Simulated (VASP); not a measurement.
# GeSe (Fm-3m) in VASP: further runs

Runs on GeSe. Level: LDA. Tasks: single point, relaxation of cell and atoms.

All numbers are computed with VASP 6.6.1; they aren't measurements. Logs are shortened: lines on timing, memory, paths and dates and some standing lists are left out, and cuts for length are marked.

## 1. The structure

It takes space group Fm-3m (No. 225, cubic). The conventional cell has a = 5.517 Å, b = 5.517 Å, c = 5.517 Å, α = 90.00°, β = 90.00°, γ = 90.00°. Ge (site symmetry m-3m) is surrounded by 6 Se at 2.76 Å. Se (site symmetry m-3m) is surrounded by 6 Ge at 2.76 Å.

Measurements of this composition are mostly on another form, of space group No. 62.

## 2. Single point, LDA

The input, INCAR:

```
PREC = Accurate ; ENCUT = 520
EDIFF = 1E-6 ; ISMEAR = 0
SIGMA = 0.01 ; LREAL = False
LASPH = True ; NELM = 100
ALGO = Normal ; ISIF = 2
LWAVE = False ; LCHARG = False
NBANDS = 17
```

The input, KPOINTS:

```
regular mesh
0
Gamma
  12 12 12
```

The input, POSCAR:

```
GeSe
1.0
    0.0000000000      2.7583078106      2.7583078106
    2.7583078106      0.0000000000      2.7583078106
    2.7583078106      2.7583078106      0.0000000000
Ge Se
1 1
Direct
    0.0000000000      0.0000000000      0.0000000000
    0.5000000000      0.5000000000      0.5000000000
```

Potentials or basis: VASP PAW LDA potentials, release 64 (Ge_d, Se).

Run with:

```
$ cat potpaw_LDA.64/Ge_d/POTCAR potpaw_LDA.64/Se/POTCAR > POTCAR
$ mpirun -np 1 vasp_std > vasp.out
```

OUTCAR:

```text
PREC = Accurate
   ENCUT = 520
   EDIFF = 1E-6
   ISMEAR = 0
   LREAL = False
   LASPH = True
   NELM = 100
   ISIF = 2

 ion  position               nearest neighbor table
   1  0.000  0.000  0.000-   2 2.76   2 2.76   2 2.76   2 2.76   2 2.76   2 2.76
   2  0.500  0.500  0.500-   1 2.76   1 2.76   1 2.76   1 2.76   1 2.76   1 2.76

  LATTYP: Found a face centered cubic cell.
 ALAT       =     5.5166156212

  Lattice vectors:

 A1 = (   0.0000000000,   2.7583078106,   2.7583078106)
 A2 = (   2.7583078106,   0.0000000000,   2.7583078106)
 A3 = (   2.7583078106,   2.7583078106,   0.0000000000)

Analysis of symmetry for initial positions (statically):
=====================================================================
 Subroutine PRICEL returns:
 Original cell was already a primitive cell.

 Routine SETGRP: Setting up the symmetry group for a
 face centered cubic supercell.

 Subroutine GETGRP returns: Found 48 space group operations
 (whereof 48 operations were pure point group operations)
 out of a pool of 48 trial point group operations.

The static configuration has the point symmetry O_h .

Analysis of symmetry for dynamics (positions and initial velocities):
=====================================================================
 Subroutine PRICEL returns:
 Original cell was already a primitive cell.

 Routine SETGRP: Setting up the symmetry group for a
 face centered cubic supercell.

 Subroutine GETGRP returns: Found 48 space group operations
 (whereof 48 operations were pure point group operations)
 out of a pool of 48 trial point group operations.

The dynamic configuration has the point symmetry O_h .

 Subroutine INISYM returns: Found 48 space group operations
 (whereof 48 operations are pure point group operations),
 and found     1 'primitive' translations

----------------------------------------------------------------------------------------

                                     Primitive cell

  volume of cell :      41.9719

  direct lattice vectors                    reciprocal lattice vectors
     0.000000000  2.758307811  2.758307811    -0.181270559  0.181270559  0.181270559
     2.758307811  0.000000000  2.758307811     0.181270559 -0.181270559  0.181270559
     2.758307811  2.758307811  0.000000000     0.181270559  0.181270559 -0.181270559

  length of vectors
     3.900836315  3.900836315  3.900836315     0.313969819  0.313969819  0.313969819

  position of ions in fractional coordinates (direct lattice)
     0.000000000  0.000000000  0.000000000
     0.500000000  0.500000000  0.500000000

  ion indices of the primitive-cell ions
   primitive index   ion index
                 1           1
                 2           2

----------------------------------------------------------------------------------------

 KPOINTS: regular mesh

Automatic generation of k-mesh.
 Grid dimensions read from file:
 generate k-points for:   12   12   12

 Generating k-lattice:

  Cartesian coordinates                     Fractional coordinates (reciprocal lattice)
    -0.015105880  0.015105880  0.015105880     0.083333333  0.000000000  0.000000000
     0.015105880 -0.015105880  0.015105880     0.000000000  0.083333333  0.000000000
     0.015105880  0.015105880 -0.015105880     0.000000000  0.000000000  0.083333333

  Length of vectors
     0.026164152  0.026164152  0.026164152

  Shift w.r.t. Gamma in fractional coordinates (k-lattice)
     0.000000000  0.000000000  0.000000000

 Subroutine IBZKPT returns following result:
 ===========================================

 Found     72 irreducible k-points:

 Following reciprocal coordinates:
            Coordinates               Weight
  0.000000  0.000000  0.000000      1.000000
  0.083333  0.000000  0.000000      8.000000
  0.166667  0.000000  0.000000      8.000000
  0.250000  0.000000  0.000000      8.000000
  0.333333  0.000000  0.000000      8.000000
  0.416667  0.000000  0.000000      8.000000
[... 16 lines left out ...]
  0.500000  0.166667  0.000000     24.000000
 -0.416667  0.166667  0.000000     24.000000
 [... further k-points ...]
   k-points           NKPTS =     72   k-points in BZ     NKDIM =     72   number of bands    NBANDS=     17
   number of dos      NEDOS =    301   number of ions     NIONS =      2
   total plane-waves  NPLWV =  27000
   dimension x,y,z NGX =    30 NGY =   30 NGZ =   30
   dimension x,y,z NGXF=    60 NGYF=   60 NGZF=   60
   ions per type =               1   1
   NGX,Y,Z   is equivalent  to a cutoff of  12.79, 12.79, 12.79 a.u.
   NGXF,Y,Z  is equivalent  to a cutoff of  25.57, 25.57, 25.57 a.u.
 SYSTEM =  unknown system
   PREC   = accura    normal or accurate (medium, high low for compatibility)
   ISTART =      0    job   : 0-new  1-cont  2-samecut
   ICHARG =      2    charge: 1-file 2-atom 10-const
   ISPIN  =      1    spin polarized calculation?
   LNONCOLLINEAR =      F non collinear calculations
   LSORBIT =      F    spin-orbit coupling
   LASPH  =      T    aspherical Exc in radial PAW
   ENCUT  =  520.0 eV  38.22 Ry    6.18 a.u.   7.25  7.25  7.25*2*pi/ulx,y,z
   NELM   =    100;   NELMIN=  2; NELMDL= -5     # of ELM steps
   EDIFF  = 0.1E-05   stopping-criterion for ELM
   LREAL  =      F    real-space projection
   EDIFFG = 0.1E-04   stopping-criterion for IOM
   NSW    =      0    number of steps for IOM
   IBRION =     -1    ionic relax: 0-MD 1-quasi-New 2-CG
   NFREE  =      0    steps in history (QN), initial steepest desc. (CG)
   ISIF   =      2    stress and relaxation
   ISYM   =      2    0-nonsym 1-usesym 2-fastsym
   POTIM  = 0.5000    time-step for ionic-motion
   TEBEG  =    0.0;   TEEND  =   0.0 temperature during run
   PSTRESS=    0.0 pullay stress
   NELECT =      20.0000    total number of electrons
   NUPDOWN=      -1.0000    fix difference up-down
   EMIN   =  10.00;   EMAX   =-10.00  energy-range for DOS
   EFERMI =   0.00;   METHOD = LEGACY
   ISMEAR =     0;   SIGMA  =   0.01  broadening in eV -4-tet -1-fermi 0-gaus
   EFERMI_NEDOS =   21; number of points for ismear=-14 and -15
   IALGO  =     38    algorithm
   IMIX   =      4    mixing-type and parameters
     AMIX     =   0.40;   BMIX     =  1.00
     AMIX_MAG =   1.60;   BMIX_MAG =  1.00
  volume/ion in A,a.u.               =      20.99       141.62
  Fermi-wavevector in a.u.,A,eV,Ry     =   1.278690  2.416375 22.246197  1.635049
  Thomas-Fermi vector in A             =   2.411219
   LORBIT       =      0    0 simple, 1 ext, 2 COOP (PROOUT), +10 PAW based schemes
   GGA     = CA    functional components
   LHFCALC =     F    Hartree Fock is set to
   AEXX    =    0.0000 exact exchange contribution
   IVDW    =     0    specifies the selected vdW correction
   LEPSILON=     F    determine dielectric tensor
   LRPA    =     F    only Hartree local field effects (RPA)
 non-spin polarized calculation
 Gauss-broadening in eV      SIGMA  =   0.01
  energy-cutoff  :      520.00
  volume of cell :       41.97
 maximum number of plane-waves:      1158
 NGX is ok and might be reduce to    30
   NGX = 15   NGY = 15   NGZ = 15

 number of electron      19.9999986 magnetization

 Free energy of the ion-electron system (eV)
  ---------------------------------------------------
  ext. energy  EPLUGINS =         0.00000000
  ---------------------------------------------------
  free energy    TOTEN  =        -9.82189170 eV

  energy without entropy =       -9.82189170  energy(sigma->0) =       -9.82189170

 E-fermi :   5.7234     XC(G=0): -10.6757

 val. band max:        5.6745107596   @ k =   0.5000   0.0000   0.0000
 cond. band min:       6.0266670161   @ k =   0.5000   0.0000   0.0000
 fundamental gap:      0.3521562565
 Fermi energy:         5.7234194370

 k-point     1 :       0.0000    0.0000    0.0000
  band No.  band energies     occupation
      1     -19.4885      2.00000
      2     -19.4885      2.00000
      3     -19.4828      2.00000
      4     -19.4828      2.00000
      5     -19.4828      2.00000
      6      -9.6313      2.00000
[... 9 lines left out ...]
     16      11.6252      0.00000
     17      14.1942      0.00000

 k-point     2 :       0.0833    0.0000    0.0000
  band No.  band energies     occupation
      1     -19.4887      2.00000
      2     -19.4887      2.00000
      3     -19.4827      2.00000
      4     -19.4825      2.00000
      5     -19.4825      2.00000
      6      -9.5564      2.00000
[... 9 lines left out ...]
     16      11.8265      0.00000
     17      14.8054      0.00000

 k-point     3 :       0.1667    0.0000    0.0000
  band No.  band energies     occupation
      1     -19.4892      2.00000
      2     -19.4892      2.00000
      3     -19.4825      2.00000
      4     -19.4815      2.00000
      5     -19.4815      2.00000
      6      -9.3372      2.00000
[... 9 lines left out ...]
     16      12.3867      0.00000
     17      16.2316      0.00000

 k-point     4 :       0.2500    0.0000    0.0000
  band No.  band energies     occupation
      1     -19.4901      2.00000
      2     -19.4901      2.00000
      3     -19.4822      2.00000
      4     -19.4801      2.00000
      5     -19.4801      2.00000
      6      -8.9923      2.00000
[... 9 lines left out ...]
     16      13.2721      0.00000
     17      18.0473      0.00000
[... 343 lines left out ...]
      1     -19.4943      2.00000
      2     -19.4891      2.00000
      3     -19.4825      2.00000
      4     -19.4781      2.00000
      5     -19.4768      2.00000
      6      -8.2341      2.00000
[... 9 lines left out ...]
     16      16.9283      0.00000
     17      17.7912      0.00000

 k-point    23 :       0.5000    0.1667    0.0000
  band No.  band energies     occupation
      1     -19.4943      2.00000
      2     -19.4901      2.00000
      3     -19.4815      2.00000
      4     -19.4779      2.00000
      5     -19.4764      2.00000
      6      -7.9180      2.00000
[... 9 lines left out ...]
     16      17.4170      0.00000
     17      17.8382      0.00000

 k-point    24 :      -0.4167    0.1667    0.0000
  band No.  band energies     occupation
      1     -19.4937      2.00000
      2     -19.4908      2.00000
      3     -19.4808      2.00000
      4     -19.4779      2.00000
      5     -19.4768      2.00000
      6      -7.8628      2.00000
[... 9 lines left out ...]
     16      15.8079      0.00000
     17      18.9278      0.00000

 [... further k-points ...]

------------------------ aborting loop because EDIFF is reached ----------------------------------------

  FORCE on cell =-STRESS in cart. coord.  units (eV):
  Direction    XX          YY          ZZ          XY          YZ          ZX
  --------------------------------------------------------------------------------------
  -------------------------------------------------------------------------------------
  Total        0.0571030      0.0571030      0.0571030     -0.0000000      0.0000000      0.0000000
  in kB        2.1797742      2.1797742      2.1797742     -0.0000000      0.0000000      0.0000000
  external PRESSURE =       2.1797742 kB  Pullay stress =       0.0000000 kB

 VOLUME and BASIS-vectors are now :
 -----------------------------------------------------------------------------
  energy-cutoff  :      520.00
  volume of cell :       41.97
      direct lattice vectors                 reciprocal lattice vectors
     0.000000000  2.758307811  2.758307811    -0.181270559  0.181270559  0.181270559
     2.758307811  0.000000000  2.758307811     0.181270559 -0.181270559  0.181270559
     2.758307811  2.758307811  0.000000000     0.181270559  0.181270559 -0.181270559

 POSITION                                       TOTAL-FORCE (eV/Angst)
 -----------------------------------------------------------------------------------
      0.00000      0.00000      0.00000         0.000000      0.000000     -0.000000
      2.75831      2.75831      2.75831        -0.000000     -0.000000      0.000000
 -----------------------------------------------------------------------------------
    total drift:                               -0.000000      0.000000      0.000000

  FREE ENERGIE OF THE ION-ELECTRON SYSTEM (eV)
  ---------------------------------------------------
  free  energy   TOTEN  =        -9.8218917041 eV

  energy  without entropy=       -9.8218917041  energy(sigma->0) =       -9.82189170
```

It took 25 s on 1 thread of AMD EPYC 9R45 (Zen 5), shared host; peak memory 0.15 GiB.

What came out:

```
Free energy            : -9.8219 eV
Pressure               : 0.2 GPa
Band gap on the k mesh : 0.35 eV, direct
```

Levels at points of the mesh, in eV from the valence-band top:
```tsv
k point	band 6	band 7	band 8	band 9	band 10	band 11	band 12	band 13	band 14	band 15
(0.00, 0.00, 0.00)	-15.31	-5.27	-2.39	-2.39	-2.39	4.25	4.25	4.25	5.95	5.95
(0.50, 0.00, 0.00)	-13.66	-9.82	-2.14	-2.14	0.00	0.35	0.58	0.58	9.56	11.09
(0.50, 0.50, 0.00)	-13.30	-7.38	-6.77	-4.39	-4.39	2.59	5.94	5.94	7.37	11.16
```

A k mesh can miss the band edges.

## 3. Relaxation of cell and atoms, LDA

This run uses another cell than the first one, of 22.15 Å³/atom, 1.056 times its volume.

The input, INCAR:

```
PREC = Accurate
ENCUT = 600
EDIFF = 1E-6
ISMEAR = 0
SIGMA = 0.01
LREAL = False
LASPH = True
NELM = 100
ALGO = Normal
ISIF = 3
LWAVE = False
LCHARG = False
IBRION = 2
NSW = 100
EDIFFG = -0.005
```

The input, KPOINTS:

```
Automatic mesh
0
Gamma
  12 12 12
```

The input, POSCAR:

```
GeSe
1.0
    0.0000000000      2.8084536552      2.8084536552
    2.8084536552      0.0000000000      2.8084536552
    2.8084536552      2.8084536552      0.0000000000
Ge Se
1 1
Direct
    0.0000000000      0.0000000000      0.0000000000
    0.5000000000      0.5000000000      0.5000000000
```

Potentials or basis: VASP PAW LDA potentials, release 64 (Ge_d, Se).

Run with:

```
$ cat potpaw_LDA.64/Ge_d/POTCAR potpaw_LDA.64/Se/POTCAR > POTCAR
$ mpirun -np 1 vasp_std > vasp.out
```

Wall time 74 s (1 thread of AMD EPYC 9R45 (Zen 5), shared host); peak memory 0.17 GiB.

Results (log left out):

```yaml
Free_energy: -9.8223 eV
Relaxed_volume: 21.03 Å³/atom
Relaxed_cell: a = 3.904 Å, b = 3.904 Å, c = 3.904 Å, α = 60.00°, β = 60.00°, γ = 60.00°
Space_group_after_relaxing_to_0.05_Å: Fm-3m (No. 225)
Energy_gained_by_relaxing: 11.9 meV/atom
Ionic_steps: 6
Pressure_after_relaxing: 0.0 GPa
Band_gap_on_the_k_mesh: 0.34 eV, direct
```

The path:
```
step  energy change (eV)  largest force (eV/Å)  pressure (GPa)  volume (Å³)
   1              0.0000                0.0000           -3.31        44.30
   2             -0.0217                0.0000            1.12        41.44
   3             -0.0238                0.0000           -0.09        42.08
   4             -0.0238                0.0000            0.10        42.03
   5             -0.0238                0.0000           -0.12        42.10
   6             -0.0238                0.0000            0.02        42.07
```

Final structure:
```xyz
2
Lattice="0.0000 2.7604 2.7604 2.7604 0.0000 2.7604 2.7604 2.7604 0.0000" Properties=species:S:1:pos:R:3 pbc="T T T"
Ge    5.5209    2.7604    2.7604
Se    2.7604    2.7604    2.7604
```

Levels at points of the mesh, in eV from the valence-band top:
```tsv
k point	band 8	band 9	band 10	band 11	band 12	band 13
(0.00, 0.00, 0.00)	-2.38	-2.38	-2.38	4.24	4.24	4.24
(0.50, 0.00, 0.00)	-2.13	-2.13	0.00	0.34	0.58	0.58
(0.50, 0.50, 0.00)	-6.75	-4.38	-4.38	2.60	5.93	5.93
```

A k mesh can miss the band edges.
